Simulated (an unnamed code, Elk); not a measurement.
## CsI: Kohn–Sham core eigenvalues

```
Cs I
1.0
     0.00000    3.90508    3.90508
     3.90508    0.00000    3.90508
     3.90508    3.90508    0.00000
Cs I
1 1
Direct
  0.00000 0.00000 0.00000
  0.50000 0.50000 0.50000
```

Atom numbers follow the list: Cs1, I2.

Structure from Materials Project entry mp-614603 (possibly hypothetical), not relaxed further.

Computed with Elk 11.2.3 with local patches, DFT, PBE, all-electron APW+lo, Dirac cores, scalar-relativistic bands.

The runs use a Γ-centred 6×6×6 k mesh, Fermi–Dirac smearing of 0.0136 eV, R·Kmax = 8 on the mean sphere radius, lmax = 10, no spin polarisation; Elk's stock basis has no local orbital for empty d or f shells, so empty levels can lie too high; the unnamed code's LAPW agrees with Elk's plain run of this crystal within 0.15 eV in the gap (where the two part, Elk's levels and gaps are left out).

Levels are Kohn–Sham eigenvalues in eV below the valence-band top. Cores are solved by the Dirac equation on point nuclei, without Breit or QED terms; the bands are scalar-relativistic. These are initial-state values: measured binding energies are usually larger (except deep s levels of the heaviest atoms), while splittings and shifts carry over better.

Cs1 (sphere radius 2.80 bohr, 53.01 e inside): 1s 35765.6, 2s 5602.6, 2p1/2 5270.2, 2p3/2 4917.9, 3s 1159.47, 3p1/2 1020.66, 3p3/2 953.14, 3d3/2 709.35, 3d5/2 695.02, 4s 213.30, 4p1/2 163.48, 4p3/2 149.71
I2 (sphere radius 2.60 bohr, 50.97 e inside): 1s 32953.5, 2s 5083.3, 2p1/2 4768.7, 2p3/2 4470.0, 3s 1019.90, 3p1/2 889.89, 3p3/2 833.67, 3d3/2 604.72, 3d5/2 592.89, 4s 172.74, 4p1/2 127.38, 4p3/2 116.44

(1) What are the spin–orbit splittings of the core shells of I2?

Shifts from these values (positive: deeper below the valence-band top) under changes of the run:

| change | Cs1 1s (eV) | Cs1 4p3/2 (eV) | I2 1s (eV) | I2 4p3/2 (eV) |
| --- | --- | --- | --- | --- |
| functional revPBE | +1.27 | +0.06 | +1.15 | -0.01 |
| volume scaled by 0.96 | -0.10 | -0.09 | +0.01 | +0.01 |
| volume scaled by 1.02 | +0.05 | +0.04 | 0.00 | -0.01 |

Answers

(1) 2p 298.7 eV, 3p 56.2 eV, 3d 11.8 eV, 4p 10.9 eV.

Wall-clock times with 2 atoms in the input: unnamed code, 11 s, on one thread of Arm Neoverse N1 (where recorded). Time covers all that its run computed. Some hosts were shared, and the unnamed code was a development build.
